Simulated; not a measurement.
## How much does the functional matter for the cell of Ge2Mo?

The starting cell is an entry of the Crystallography Open Database (1965):

```yaml
crystal:
  lattice:
    - [6.34300, 0.00000, 0.00000]
    - [0.00000, 3.45100, 0.00000]
    - [0.00000, 0.00000, 8.58200]
  atoms:
    - { symbol: Ge, position: [0.86500, 0.25000, 0.04070] }
    - { symbol: Ge, position: [0.63500, 0.75000, 0.54070] }
    - { symbol: Ge, position: [0.36500, 0.25000, 0.45930] }
    - { symbol: Ge, position: [0.13500, 0.75000, 0.95930] }
    - { symbol: Ge, position: [0.93690, 0.25000, 0.63190] }
    - { symbol: Ge, position: [0.56310, 0.75000, 0.13190] }
    - { symbol: Ge, position: [0.43690, 0.25000, 0.86810] }
    - { symbol: Ge, position: [0.06310, 0.75000, 0.36810] }
    - { symbol: Mo, position: [0.24980, 0.25000, 0.17160] }
    - { symbol: Mo, position: [0.25020, 0.75000, 0.67160] }
    - { symbol: Mo, position: [0.74980, 0.25000, 0.32840] }
    - { symbol: Mo, position: [0.75020, 0.75000, 0.82840] }
```

Atoms and cell were relaxed at zero pressure with plane-wave PAW DFT (one set of PAW datasets, made under PBE, for all functionals; 420 eV, r2SCAN 500 eV; 4×8×3 Γ-centred mesh, fermi-dirac occupations of width 0.100 eV; no spin polarisation, no spin-orbit coupling, no dispersion correction), keeping the symmetry (Pnma, No. 62).

Question: What cells and energies do LDA, PBEsol, PBE, r2SCAN give?

Answer: The relaxed conventional cells:

| functional | a (Å) | b (Å) | c (Å) | volume (Å³/atom) | formation energy (eV/atom) |
| --- | --- | --- | --- | --- | --- |
| LDA | 6.277 | 3.411 | 8.496 | 15.16 | -0.251 |
| PBEsol | 6.321 | 3.434 | 8.552 | 15.47 | -0.249 |
| PBE | 6.402 | 3.476 | 8.642 | 16.03 | -0.161 |
| r2SCAN | 6.350 | 3.459 | 8.576 | 15.70 | -0.142 |
| the entry | 6.343 | 3.451 | 8.582 | 15.65 | – |

LDA gives the smallest volume and PBE the largest, 5.7 % more, the usual order, since LDA overbinds and PBE's gradient terms loosen the lattice. Against the entry's volume: LDA -3.2 %, PBEsol -1.2 %, PBE +2.4 %, r2SCAN +0.3 %; r2SCAN comes nearest. The formation energies span 0.11 eV an atom.

Caveats: each relaxation keeps the start's symmetry, so a distorted cell may lie lower; computed cells are at 0 K with fixed nuclei, while the entry holds thermal expansion, often some tenths of a per cent in volume and more in soft crystals; formation energies are at zero smearing against the elements' usual phases under the same functional, gases as free molecules, uncorrected.

Time and hardware: 5 timed runs behind this (inputs of 12 atoms) needed 64 s to 2.2 min of wall time each (median 77 s), on 4 threads of Arm Neoverse V1. Launch command: `dft run input.yaml --threads 4 --pin off --max-ram 10240MiB --backend cpu --events-out ev --progress --plain --runs-dir out`. The hosts were shared, and the program was a development build.
